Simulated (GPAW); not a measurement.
Here is a GPAW 26.7.0 calculation.

File run.py:

```python
from ase import Atoms
from ase.dft.bandgap import bandgap
from ase.io import write
from ase.units import GPa
from gpaw import GPAW, PW

atoms = Atoms(['Au', 'Cs'],
              cell=[[4.258, 0.0, 0.0],
                    [0.0, 4.258, 0.0],
                    [0.0, 0.0, 4.258]],
              scaled_positions=[[0.0, 0.0, 0.0],
                                [0.5, 0.5, 0.5]],
              pbc=True)

calc = GPAW(mode=PW(600),
            xc='LDA',
            kpts={'size': (6, 6, 6), 'gamma': True},
            occupations={'name': 'fermi-dirac', 'width': 0.05},
            nbands=20,
            convergence={'density': 1e-05, 'energy': 1e-05},
            maxiter=150,
            txt='gpaw.txt')
atoms.calc = calc
energy = atoms.get_potential_energy()
forces = atoms.get_forces()
stress = atoms.get_stress()
calc.write('gs.gpw')
write('result.traj', atoms)
print(f'Energy: {energy:.6f} eV')
print('Forces (eV/A):')
print(forces.round(4))
print('Stress (GPa):', (stress / GPa).round(3))
print('Fermi level:', round(calc.get_fermi_level(), 4), 'eV')
print(f'Gap: {bandgap(calc)[0]:.4f} eV, direct: {bandgap(calc, direct=True)[0]:.4f} eV')

path = atoms.cell.bandpath('GXMGRX,MR', npoints=100, eps=1e-4)
bs_calc = calc.fixed_density(kpts=path, symmetry='off', nbands=35,
                             convergence={'bands': 'CBM+6.0', 'eigenstates': 1e-6}, txt='bands.txt')
bs = bs_calc.band_structure()
bs.write('bs.json')
print(f'Gap on the path: {bandgap(bs_calc)[0]:.4f} eV')
```

Potentials or basis: the program's PAW data sets (release 1.2.1) made for this functional, pw.

Run with:

```bash
$ OMP_NUM_THREADS=1 python run.py
```

Predict the pressure.

-2.0 GPa.

Estimate the band gap on the k mesh.

0.83 eV, indirect (least direct gap 1.50 eV).

Estimate the band gap along the path.

0.83 eV, indirect (least direct gap 1.50 eV).

Levels at the corners of the path, in eV from the valence-band top:
| point | band 6 | band 7 | band 8 | band 9 | band 10 | band 11 | band 12 | band 13 | band 14 | band 15 |
| --- | --- | --- | --- | --- | --- | --- | --- | --- | --- | --- |
| Γ | -2.51 | -2.51 | -2.09 | -2.09 | -2.09 | 3.96 | 3.96 | 6.50 | 6.50 | 6.50 |
| X | -2.12 | -2.07 | -2.07 | -2.06 | -0.89 | 0.83 | 3.95 | 4.44 | 4.44 | 8.15 |
| M | -2.41 | -2.26 | -2.26 | -1.87 | -1.17 | 3.49 | 3.49 | 4.38 | 6.76 | 6.76 |
| Γ | -2.51 | -2.51 | -2.09 | -2.09 | -2.09 | 3.96 | 3.96 | 6.50 | 6.50 | 6.50 |
| R | -2.06 | -2.06 | -1.86 | -1.86 | 0.00 | 1.50 | 1.50 | 1.50 | 9.01 | 9.01 |
| X | -2.12 | -2.07 | -2.07 | -2.06 | -0.89 | 0.83 | 3.95 | 4.44 | 4.44 | 8.15 |
| M | -2.41 | -2.26 | -2.26 | -1.87 | -1.17 | 3.49 | 3.49 | 4.38 | 6.76 | 6.76 |
| R | -2.06 | -2.06 | -1.86 | -1.86 | 0.00 | 1.50 | 1.50 | 1.50 | 9.01 | 9.01 |

Caveat: with these Cu and Au data sets, volumes or pressures lay over 1.5 % or 2 GPa off other programs in two to four cells of ten; spin-orbit coupling is left out, which moves the levels of the heavy elements.

Time and hardware: the LDA band structure behind this (2 atoms in its input) took 2.4 min on one thread of Intel Xeon at 2.5 GHz (Skylake/Cascade Lake). The host was shared with other jobs.
